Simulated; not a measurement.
# YbS (Fm-3m): seeking the equilibrium cell

Where does the pressure of YbS (Fm-3m) vanish?

Method: DFT PBE+U (U_eff = 6 eV on Yb 4f), scalar-relativistic, plane waves, PAW.

**Experimental background.**

From a printed reference work, data compilation, original work of 1971, for a bulk crystal of YbS: lattice constant a 5.692 Å.

The results are compared with them further down.

### Step 1. The system as given

It takes space group Fm-3m (No. 225, cubic). The conventional cell has a = 5.677 Å, b = 5.677 Å, c = 5.677 Å, α = 90.00°, β = 90.00°, γ = 90.00°. Around Yb (site symmetry m-3m) lie 6 S at 2.84 Å. S (site symmetry m-3m) has 6 Yb at 2.84 Å as nearest neighbours.

As a file:

```cif
data_structure
_symmetry_space_group_name_H-M 'Fm-3m'
_symmetry_Int_Tables_number 225
_cell_length_a 5.6770
_cell_length_b 5.6770
_cell_length_c 5.6770
_cell_angle_alpha 90.000
_cell_angle_beta 90.000
_cell_angle_gamma 90.000
_cell_volume 182.96
loop_
_atom_site_label
_atom_site_type_symbol
_atom_site_symmetry_multiplicity
_atom_site_Wyckoff_symbol
_atom_site_fract_x
_atom_site_fract_y
_atom_site_fract_z
_atom_site_occupancy
Yb1 Yb 4 b 0.50000 0.00000 0.00000 1
S1 S 4 a 0.00000 0.00000 0.00000 1
```

### Step 2. First run, at the start cell

The input, input.yaml:

```yaml
crystal:
  lattice:
    - [0.0, 2.8385, 2.8385]
    - [2.8385, 0.0, 2.8385]
    - [2.8385, 2.8385, 0.0]
  atoms:
    - { symbol: Yb, position: [0.5, 0.5, 0.5] }
    - { symbol: S, position: [0.0, 0.0, 0.0] }
basis:
  ecutwfc: 420
  ecutrho_ratio: 4
kpoints:
  mp_grid: { grid: [10, 10, 10] }
hamiltonian:
  xc: pbe
  hubbard: { sites: [{ species: Yb, l: f, u_eff: 6.0 }] }
scf:
  occupations: { method: gaussian, width: 0.05 }
output:
  forces: true
  stress: true
  eigenvalues: true
  populations: true
  hubbard: { sites: [{ species: Yb, l: f }] }
```

Started as:

```
$ dft run input.yaml --threads 4 --pin off --max-ram 10240MiB --backend cpu --events-out ev --progress --plain --runs-dir out
```

Standard output, shortened:

```text
Warning: RAYON_NUM_THREADS=4 ignored (pool sized by the plan → 4); use --threads N
Yb: projections on atomic orbitals take those of the free atom [Kr 4d10] 4f14 5s2 5p6 5d0 6s2, of charge +0.00 (hamiltonian.pseudopotentials.projection_atoms); the dataset's partial waves leave at most 1.5e-4 of an orbital's norm unspanned inside its sphere
S: projections on atomic orbitals take those of the free atom [Ne] 3s2 3p4, of charge +0.00 (hamiltonian.pseudopotentials.projection_atoms); the dataset's partial waves leave at most 1.6e-7 of an orbital's norm unspanned inside its sphere
[...]
Pseudopotentials: kind: paw
Pseudopotential: Yb, paw, valence charge 24, recommended cutoff 420 eV (normal), Yb.paw
Pseudopotential: S, paw, valence charge 6, recommended cutoff 420 eV (normal), S.paw
Functional definition: PBE
[...]
Crystal: 2 atoms, lattice volume = 45.740 Å³
Basis set: ecut = 420 eV, 893 PW (Γ), exchange–correlation on 54×54×54 points (8 copies of the dense FFT grid, shifted against one another)
Bands: 19, of which v1, the nominal top of the filled ones, is band 15 counted from 1 (14 counted from 0)
Symmetry: 48 space group operations
Space group: Fm-3m (ITA 225), of the structure as read, at distance tolerance 3.6e-5 Å
k-points: 47 of 1000
[...]
SCF iter   1: F=—  HF=-14701.302052 eV  |F-HF|=—  |Δ(HF+E_count)|=         —  Δρ=5.07e-2  dr2=1.32e0  ethr=3.10e-3  ⟨swp⟩=5.3  Hψ=4379  notcnv=0
[...]
SCF iter   9: F=-14700.993469 eV  HF=-14700.993469 eV  |F-HF|=8.00e-10  |Δ(HF+E_count)|=   8.90e-8  Δρ=2.33e-6  dr2=1.33e-9  ethr=3.33e-10  ⟨swp⟩=8.1  Hψ=5281  notcnv=0
[...]
SCF converged after 9 iterations
Free energy (F): -14700.993469 eV
[...]
E sigma→0 (E₀):  -14700.993469 eV
Fermi energy:    11.128716 eV
[...]
--- Forces (eV/Å), atoms counted from 1 ---
  atom   1  Yb     0.00000000    -0.00000000    -0.00000000
  atom   2  S     -0.00000000     0.00000000     0.00000000
[...]
--- Stress (GPa, compression-positive) ---
        1.028553       0.000000      -0.000000
        0.000000       1.028553      -0.000000
        0.000000       0.000000       1.028553
  P = ⅓ Tr σ = 1.0286 GPa (10.286 kbar)
--- Band table (eV; the first three rows and the last of 47) ---
  k-point 0: bands = ["-38.6985", "-11.2056", "-11.2056", "-11.2056", "-2.0897", "8.7657", "8.7657", "8.7657", "9.8166", "9.9620", "9.9620", "9.9620", "10.6542", "10.6542", "10.6542", "13.1335", "13.8455", "13.8455", "13.8455"]
[...]
Occupation matrices written to <dir>
--- Löwdin populations: 2 sites ---
  site symbol       q [e]
     0     Yb     23.8115
     1      S      6.1522
  spilling = 0.001212 (of n_electrons = 30.000000)
--- Occupation matrices: 1 shell (run DFT+U table (all-electron-ortho-atomic); ε = 9.16e-5) ---
  Yb0 f_4F: site group Oh (m-3m)
  Yb0 f_4F -      Tr n = 6.9744  λ = 0.995 0.995 0.995 0.997 0.997 0.997 0.997  [3× z3 0.33 (T1u 1.00) T1u(1.00) | 4× z(x2-y2) 0.25 (T2u 0.75) T2u(0.75)]
  Tr n, λ and their labels are of the run-group-symmetrised matrices; stabiliser: 96 of 96 elements of G0×{1,Θ} (closed), max defect 5.7e-15 at τ = 1.9e-5
```

It took 20 s on 4 threads of Intel Xeon at 2.50GHz (Skylake/Cascade Lake), shared host; peak memory 0.41 GiB.

In short: volume 22.870 Å³/atom, pressure 1.03 GPa, gap on the mesh 0.95 eV.

### Step 3. A new volume, run 2

input.yaml: that of step 2 with these lines changed.

```diff
@@ -2,5 +2,5 @@
   lattice:
-    - [0.0, 2.8385, 2.8385]
-    - [2.8385, 0.0, 2.8385]
-    - [2.8385, 2.8385, 0.0]
+    - [0.0, 2.8449731129, 2.8449731129]
+    - [2.8449731129, 0.0, 2.8449731129]
+    - [2.8449731129, 2.8449731129, 0.0]
   atoms:
```

Started as:

```
$ dft run input.yaml --threads 4 --pin off --max-ram 10240MiB --backend cpu --events-out ev --progress --plain --runs-dir out
```

Standard output, shortened:

```text
Warning: RAYON_NUM_THREADS=4 ignored (pool sized by the plan → 4); use --threads N
Yb: projections on atomic orbitals take those of the free atom [Kr 4d10] 4f14 5s2 5p6 5d0 6s2, of charge +0.00 (hamiltonian.pseudopotentials.projection_atoms); the dataset's partial waves leave at most 1.5e-4 of an orbital's norm unspanned inside its sphere
S: projections on atomic orbitals take those of the free atom [Ne] 3s2 3p4, of charge +0.00 (hamiltonian.pseudopotentials.projection_atoms); the dataset's partial waves leave at most 1.6e-7 of an orbital's norm unspanned inside its sphere
[...]
[... 4 set-up lines as earlier in the session ...]
[...]
Crystal: 2 atoms, lattice volume = 46.054 Å³
[...]
        0.622456      -0.000000      -0.000000
        0.000000       0.622456       0.000000
        0.000000      -0.000000       0.622456
  P = ⅓ Tr σ = 0.6225 GPa (6.225 kbar)
--- Band table (eV; the first three rows and the last of 47) ---
  k-point 0: bands = ["-38.8028", "-11.3105", "-11.3105", "-11.3105", "-2.1591", "8.6774", "8.6774", "8.6774", "9.7186", "9.8618", "9.8618", "9.8618", "10.5471", "10.5471", "10.5471", "12.9975", "13.7597", "13.7597", "13.7597"]
[...]
Occupation matrices written to <dir>
--- Löwdin populations: 2 sites ---
  site symbol       q [e]
     0     Yb     23.8044
     1      S      6.1592
  spilling = 0.001213 (of n_electrons = 30.000000)
--- Occupation matrices: 1 shell (run DFT+U table (all-electron-ortho-atomic); ε = 1.92e-4) ---
  Yb0 f_4F: site group Oh (m-3m)
  Yb0 f_4F -      Tr n = 6.9751  λ = 0.995 0.995 0.995 0.997 0.997 0.997 0.997  [3× z3 0.33 (T1u 1.00) T1u(1.00) | 4× z(x2-y2) 0.25 (T2u 0.75) T2u(0.75)]
  Tr n, λ and their labels are of the run-group-symmetrised matrices; stabiliser: 96 of 96 elements of G0×{1,Θ} (closed), max defect 5.5e-15 at τ = 4.1e-5
```

Wall time 21 s (4 threads of Intel Xeon at 2.50GHz (Skylake/Cascade Lake), shared host); peak memory 0.42 GiB.

Read off: volume 23.027 Å³/atom, pressure 0.62 GPa, mesh gap 0.98 eV.

### Step 4. Next volume, run 3

input.yaml: that of step 3 with these lines changed.

```diff
@@ -2,5 +2,5 @@
   lattice:
-    - [0.0, 2.8449731129, 2.8449731129]
-    - [2.8449731129, 0.0, 2.8449731129]
-    - [2.8449731129, 2.8449731129, 0.0]
+    - [0.0, 2.855328777, 2.855328777]
+    - [2.855328777, 0.0, 2.855328777]
+    - [2.855328777, 2.855328777, 0.0]
   atoms:
```

Started as:

```
$ dft run input.yaml --threads 4 --pin off --max-ram 10240MiB --backend cpu --events-out ev --progress --plain --runs-dir out
```

Standard output, shortened:

```text
Warning: RAYON_NUM_THREADS=4 ignored (pool sized by the plan → 4); use --threads N
Yb: projections on atomic orbitals take those of the free atom [Kr 4d10] 4f14 5s2 5p6 5d0 6s2, of charge +0.00 (hamiltonian.pseudopotentials.projection_atoms); the dataset's partial waves leave at most 1.5e-4 of an orbital's norm unspanned inside its sphere
S: projections on atomic orbitals take those of the free atom [Ne] 3s2 3p4, of charge +0.00 (hamiltonian.pseudopotentials.projection_atoms); the dataset's partial waves leave at most 1.6e-7 of an orbital's norm unspanned inside its sphere
[...]
[... 4 set-up lines as earlier in the session ...]
[...]
Crystal: 2 atoms, lattice volume = 46.558 Å³
[...]
       -0.004609       0.000000      -0.000000
        0.000000      -0.004609       0.000000
        0.000000       0.000000      -0.004609
  P = ⅓ Tr σ = -0.0046 GPa (-0.046 kbar)
--- Band table (eV; the first three rows and the last of 47) ---
  k-point 0: bands = ["-38.9686", "-11.4771", "-11.4771", "-11.4771", "-2.2687", "8.5374", "8.5374", "8.5374", "9.5627", "9.7025", "9.7025", "9.7025", "10.3774", "10.3774", "10.3774", "12.7827", "13.6238", "13.6238", "13.6238"]
[...]
Occupation matrices written to <dir>
--- Löwdin populations: 2 sites ---
  site symbol       q [e]
     0     Yb     23.7933
     1      S      6.1703
  spilling = 0.001215 (of n_electrons = 30.000000)
--- Occupation matrices: 1 shell (run DFT+U table (all-electron-ortho-atomic); ε = 9.04e-4) ---
  Yb0 f_4F: site group Oh (m-3m)
  Yb0 f_4F -      Tr n = 6.9761  λ = 0.995 0.995 0.995 0.998 0.998 0.998 0.998  [3× z3 0.33 (T1u 1.00) T1u(1.00) | 4× z(x2-y2) 0.25 (T2u 0.75) T2u(0.75)]
  Tr n, λ and their labels are of the run-group-symmetrised matrices; stabiliser: 96 of 96 elements of G0×{1,Θ} (closed), max defect 5.6e-15 at τ = 1.9e-4
```

Wall time 20 s (4 threads of Intel Xeon at 2.50GHz (Skylake/Cascade Lake), shared host); peak memory 0.42 GiB.

In short: volume 23.279 Å³/atom, pressure 0.00 GPa, gap on the mesh 1.04 eV.

### Step 5. The runs together

```csv
run,functional,volume (Å³/atom),pressure (GPa),energy from the first of its functional (meV/atom),k mesh
1,PBE,22.870,1.03,0.0,10×10×10
2,PBE,23.027,0.62,-0.8,10×10×10
3,PBE,23.279,0.00,-1.3,10×10×10
```

### Step 6. Summary of results

```
         quantity                                                                      value
           volume                                                             23.279 Å³/atom
         pressure                                                                   0.00 GPa
conventional cell  a = 5.711 Å, b = 5.711 Å, c = 5.711 Å, α = 90.00°, β = 90.00°, γ = 90.00°
  gap on the mesh                                                                    1.04 eV
```

**Reading.** The volume went from 22.87 to 23.28 Å³/atom (+1.8 %), where 0.00 GPa is left. A measured lattice constant a of YbS is 5.692 Å (a printed reference work, data compilation, original work of 1971); the calculated 5.711 Å misses it by +0.3 %. The calculation has no thermal expansion or zero-point motion. Spin–orbit coupling is left out, though the cell holds Yb; it splits the 4f levels.
